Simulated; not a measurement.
# MgNiGe: further runs on the relaxed cell

The task here is to estimate one member of a computed series from the others.

Program: an electronic-structure code. Level of theory: DFT PBE, scalar-relativistic, plane waves, PAW. These are calculated values, not measurements.

### The structure to begin with

The structure is orthorhombic, space group Pnma (No. 62). Conventional cell: a = 6.502 Å, b = 4.101 Å, c = 6.941 Å, α = 90.00°, β = 90.00°, γ = 90.00°. Around Mg (site symmetry m) lie 4 Ni at 2.75 to 2.89 Å and 5 Ge at 2.81 to 2.86 Å. Ni (site symmetry m) has 4 Ge at 2.40 to 2.44 Å and 4 Mg at 2.75 to 2.89 Å as nearest neighbours. Ge (site symmetry m) is surrounded by 4 Ni at 2.40 to 2.44 Å.

Coordinates:

```cif
data_structure
_symmetry_space_group_name_H-M 'Pnma'
_symmetry_Int_Tables_number 62
_cell_length_a 6.5024
_cell_length_b 4.1014
_cell_length_c 6.9409
_cell_angle_alpha 90.000
_cell_angle_beta 90.000
_cell_angle_gamma 90.000
_cell_volume 185.11
loop_
_atom_site_label
_atom_site_type_symbol
_atom_site_symmetry_multiplicity
_atom_site_Wyckoff_symbol
_atom_site_fract_x
_atom_site_fract_y
_atom_site_fract_z
_atom_site_occupancy
Mg1 Mg 4 c 0.00396 0.25000 0.68813 1
Ni1 Ni 4 c 0.34480 0.25000 0.44533 1
Ge1 Ge 4 c 0.20919 0.25000 0.11793 1
```

It is the result of an earlier relaxation at this level (volume 15.43 Å³/atom; gap on the mesh: none (metal)).

Set-up of the first run:

input.yaml reads:

```yaml
crystal:
  lattice:
    - [6.5023830148, 0.0, 0.0]
    - [0.0, 4.1014314874, 0.0]
    - [0.0, 0.0, 6.9408764912]
  atoms:
    - { symbol: Mg, position: [0.0039624808, 0.25, 0.6881341611] }
    - { symbol: Mg, position: [0.4960375192, 0.75, 0.1881341611] }
    - { symbol: Mg, position: [0.5039624808, 0.25, 0.8118658389] }
    - { symbol: Mg, position: [0.9960375192, 0.75, 0.3118658389] }
    - { symbol: Ni, position: [0.3447987659, 0.25, 0.4453281049] }
    - { symbol: Ni, position: [0.1552012341, 0.75, 0.9453281049] }
    - { symbol: Ni, position: [0.8447987659, 0.25, 0.0546718951] }
    - { symbol: Ni, position: [0.6552012341, 0.75, 0.5546718951] }
    - { symbol: Ge, position: [0.209190956, 0.25, 0.1179259634] }
    - { symbol: Ge, position: [0.290809044, 0.75, 0.6179259634] }
    - { symbol: Ge, position: [0.709190956, 0.25, 0.3820740366] }
    - { symbol: Ge, position: [0.790809044, 0.75, 0.8820740366] }
basis:
  ecutwfc: 420
kpoints:
  mp_grid: { grid: [6, 10, 6] }
hamiltonian:
  xc: pbesol
scf:
  occupations: { method: gaussian, width: 0.1 }
output:
  forces: true
  stress: true
  eigenvalues: true
relax:
  adjacent_minimum: "off"
  f_tol: 0.005
  max_steps: 50
  cell: { stress_tol: 0.05 }
```

On the command line:

```
dft run input.yaml --threads 4 --pin off --max-ram 10240MiB --backend cpu --events-out ev --progress --plain --runs-dir out
```

Among the steps run: Relaxing with PBEsol; Relaxing with PBE+D3(BJ); Relaxing with LDA; The cell under r2SCAN.

One table of the session follows, with a row left open; its other results are not shown here.

It belongs to the step «Relaxed cells side by side». 

| functional | a (Å) | b (Å) | c (Å) | volume (Å³/atom) |
| --- | --- | --- | --- | --- |
| PBE | 6.502 | 4.101 | 6.941 | 15.43 |
| PBEsol | 6.427 | 4.050 | 6.844 | 14.84 |
| PBE+D3(BJ) | 6.381 | 4.044 | 6.876 | 14.79 |
| LDA | 6.355 | 4.008 | 6.758 | 14.34 |
| r2SCAN | ? | ? | ? | ? |

Estimate the missing values for r2SCAN.

**Answer.** a (Å): 6.449; b (Å): 4.045; c (Å): 6.877; volume (Å³/atom): 14.95. In the column «a (Å)» it lies between PBEsol (6.427) and PBE (6.502).

Spin polarisation is off in the runs that give these values; a magnetic solution could lie lower.

Wall-clock times with 12 atoms in the input, where recorded: PBE cell relaxation, 79 s; PBEsol cell relaxation, 94 s; PBE+D3(BJ) cell relaxation, 97 s; LDA cell relaxation, 1.9 min; r2SCAN cell relaxation, 3.1 min. They ran on 4 threads of Intel Xeon Platinum 8559C (Emerald Rapids). Each time covers all that its run computed. The hosts were shared, so the times are rough. The program was a development build.
